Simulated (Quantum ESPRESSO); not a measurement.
## BRh under changes of volume

One of the cells (10.113 Å³/atom); the others are scaled copies at fixed shape and fractional positions:

```xyz
4
Lattice="3.3771 0.0000 0.0000 -1.6885 2.9246 0.0000 0.0000 0.0000 4.0957" Properties=species:S:1:pos:R:3 pbc="T T T"
Rh    0.0000    1.9498    1.0239
Rh    1.6885    0.9749    3.0718
B     0.0000    0.0000    2.0478
B     0.0000    0.0000    0.0000
```

The cell comes from a database or a generator and needn't be the stable form of this composition.

```yaml
Program: Quantum ESPRESSO 7.5
Functional: PBE
Potentials_or_basis: SSSP 1.3 efficiency PBE
Cutoff: 816 eV
Density_cutoff: 5987 eV
k_mesh: 9 × 9 × 7
Occupations: fermi-dirac, width 0.05 eV
Spin: no spin polarisation
```

| volume (Å³/atom) | energy over the lowest point (meV/atom) | pressure (GPa) |
| --- | --- | --- |
| 9.506 | 48.37 | 23.2 |
| 9.708 | 23.37 | 15.5 |
| 9.911 | 7.57 | 8.6 |
| 10.113 | 0.07 | 2.4 |
| 10.315 | 0.00 | -3.2 |
| 10.517 | ? | ? |
| 10.720 | 19.15 | -12.6 |

What does the run at 10.517 Å³/atom give?

Energy over the lowest point 6.58 meV/atom; pressure -8.1 GPa.

Worked out: A Birch-Murnaghan fit of order 3 (a polynomial in V^(-2/3)) to the other rows has its minimum at 10.22 Å³/atom with B0 = V·E''(V) = 281 GPa and B' = 4.5 at fixed shape and positions, which overstates the stiffness. It gives 6.56 meV/atom at 10.517 Å³/atom, against the run's 6.58, and -dE/dV = -7.6 GPa, against -8.1.

Energies are extrapolated to zero smearing.

Timing: 7 timed runs behind this (PBE single point; inputs of 4 atoms) took 28 to 36 s of wall time each (median 28 s), on one thread of Arm Neoverse V2. Launch command: `OMP_NUM_THREADS=1 pw.x -in pw.in > pw.out`. The hosts were shared, so the times are rough.
